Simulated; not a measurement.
# Structures of Cu3Au: which is lowest?

Plane-wave DFT with scalar-relativistic PAW potentials, cutoff 420 eV, Γ-centred meshes chosen by cell and gap, Gaussian smearing with energies taken to zero width. Every cell was relaxed (cell and atoms) in a run of its own, within the symmetry of its start. Functional: PBE.

Relaxed structures (starts from databases or built by putting these elements on another compound's sites):
A. I4/mmm, 4 atoms in the computed cell, a = 3.781 Å, c = 7.572 Å; sites (symmetry × multiplicity) Cu -4m2 × 4 + 4/mmm × 2, Au 4/mmm × 2; start: built
B. P6_3/mmc, 8 atoms in the computed cell, a = 5.344 Å, c = 4.370 Å; sites (symmetry × multiplicity) Cu mm2 × 6, Au -6m2 × 2; start: built
C. Pm-3m, 4 atoms in the computed cell, a = 3.781 Å; sites (symmetry × multiplicity) Cu 4/mm.m × 3, Au m-3m × 1; start: database

Q: Rank them by energy. Could pressure change the order?

A:
```csv
structure,group,E − E(lowest) (meV/atom),V (Å³/atom),gap on mesh (eV)
C,Pm-3m,0.0,13.51,0.00
A,I4/mmm,3.9,13.53,0.00
B,P6_3/mmc,7.0,13.51,0.00
```

C and A are level within the 5 meV/atom that separate runs leave open. The two lowest differ in volume by under 3 %, too little for a first-order estimate of what pressure does to that pair (other pairs aren't weighed here). Other structures may lie lower than all of these, and vibrations aren't counted.

Spin-orbit coupling is left out, which matters for the bands of heavy elements.

Run times: 3 timed runs behind this (PBE cell relaxation; inputs of 4 to 8 atoms) needed 65 s to 7.3 min of wall time each, on one thread of Arm Neoverse V1. Launch command: `dft run input.yaml --threads 1 --pin off --max-ram 2560MiB --backend cpu --events-out ev --progress --plain --runs-dir out`. The hosts were shared, so the times are rough. The program was a development build.
